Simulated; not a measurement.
The system is CuO.

```xyz
4
Lattice="0.0000 -2.1166 -2.1166 -2.1166 0.0000 -2.1166 2.1166 2.1166 -4.2331" Properties=species:S:1:pos:R:3 pbc="T T T"
Cu    0.0233   -0.0336   -4.1419
Cu    0.0233    2.0829   -6.2584
O    -0.0233    0.0336   -6.4409
O    -0.0233    0.0336   -2.2078
```

The cell comes from a database or a generator and needn't be the stable form of this composition.

The cell isn't the ideal one: all O atoms moved 0.2 Å in one direction.

```yaml
Program: an electronic-structure code
Task: relaxation of cell and atoms
Functional: PBE
Potentials_or_basis: built-in PAW
Cutoff: "420 eV (not typed: the program's choice for these potentials)"
k_mesh: 10 × 10 × 6
Occupations: fermi-dirac, width 0.05 eV
Spin: no spin polarisation
```

At the start: volume 9.48 Å³/atom.

Problem. Where does the relaxation end?

Solution. It ends after 8 steps and the volume is 9.56 Å³/atom (+0.8 %); space group Fm-3m (No. 225, to 0.05 Å).

Step by step:
```tsv
step	energy change (eV)	largest force (eV/Å)	volume (Å³)
1	0.0000	1.1986	37.93
2	-0.0735	0.9588	38.23
3	-0.2305	0.0121	38.20
4	-0.2307	0.0040	38.21
5	-0.2308	0.0001	38.22
6	-0.2324	0.0001	38.22
7	-0.2323	0.0001	38.24
8	-0.2324	0.0001	38.24
```

Final structure:
```
CELL_PARAMETERS angstrom
0.00022 -2.12336 -2.11907
-2.12323 0.00016 -2.11901
2.12475 2.12471 -4.23971
ATOMIC_POSITIONS crystal
Cu 0.50000 0.50000 0.50000
Cu 0.00000 0.00000 0.00000
O 0.75000 0.75000 0.75000
O 0.25000 0.25000 0.25000
```

Caveat: the plane-wave basis is chosen anew once the cell has moved, so the energies of steps on either side of that aren't comparable; the pressure holds a Pulay correction of +0.8 GPa for the finite cutoff; the run has no spin polarisation.

Timing: the PBE cell relaxation behind this (4 atoms in its input) took 2.1 min on 2 threads of Arm Neoverse V2, with a peak memory of 0.52 GiB. The command was `dft run input.yaml --threads 2 --pin off --max-ram 5632MiB --backend cpu --events-out ev --progress --plain --runs-dir out`. The host was shared with other jobs. The program was a development build.
